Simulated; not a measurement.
## ZnSe (F-43m), ideal shear of a crystal plane

Theory: DFT PBE, scalar-relativistic, plane waves, PAW. Cutoff 420 eV, Γ-centred 8×8×3 k-points, Gaussian smearing of 0.05 eV. No spin polarisation. Energies are free energies at this smearing, counted from the undisturbed cell; pressure is positive in compression.

Zero of the scan (relaxed at this level):

```yaml
crystal:
  lattice:
    - [2.86592, -2.86592, 0.00000]
    - [2.86592, 0.00000, -2.86592]
    - [5.73184, 5.73184, 5.73184]
  atoms:
    - { symbol: Zn, position: [0.00000, 0.00000, 0.79170] }
    - { symbol: Zn, position: [0.33333, 0.33333, 0.45837] }
    - { symbol: Zn, position: [0.66667, 0.66667, 0.12503] }
    - { symbol: Se, position: [0.66667, 0.66667, 0.87503] }
    - { symbol: Se, position: [0.00000, 0.00000, 0.54170] }
    - { symbol: Se, position: [0.33333, 0.33333, 0.20837] }
```

The cut lies on the cell's a–b face, a (1 -1 1) plane (indices in the standard cell, whose axes needn't be the Cartesian ones shown) of area 14.23 Å², between layers 2.48 Å apart. Vector c is tilted by f times 1·a + 0·b (length 4.053 Å) with the atoms' Cartesian places fixed: one unrelaxed fault a cell. The traction is dγ/du, the slope of γ against the slip u in Å. Some rows repeat others by symmetry and weren't run.

```
     f  γ (mJ/m²) traction (GPa)
0.0000          0             0.0
0.1000         50             2.5
0.2000        205             5.1
0.3000        446             6.4
0.4000        685             4.8
0.5000        790             0.0
0.6000        685            -4.8
0.7000        446            -6.4
0.8000        205            -5.1
0.9000         50            -2.5
```

Q: Read off the first barrier and the stress needed to climb it, and compare with Frenkel's sinusoid.

A: The first sampled maximum lies at f = 0.500, a slip of 2.03 Å, with γ ≈ 790 mJ/m², which stands in for the unstable fault energy γ_us, and the steepest sampled slope before it is 6.4 GPa. A sinusoid γ = γ_us sin²(πu/λ) with its maximum there has λ = 4.05 Å and a largest slope πγ_us/λ = 6.1 GPa (1 mJ/m² per Å = 0.01 GPa). The stand-in is too high: the stress and forces give a traction of 2.2 GPa across the line at this point, so it is no saddle, and slip that bends off the line crosses lower.

Q: Is there a metastable fault on this line?

A: Apart from points where γ returns to about zero, no local minimum shows among the samples, so at this sampling the line offers no fault for a dislocation to split on; a fault can still lie off the line.

The cut is rigid; relaxing the faces lowers these energies and usually the stresses.

Cost: 6 runs of about 2.9 core-minutes in all, on Intel Xeon 6975P-C (Granite Rapids) (shared hosts).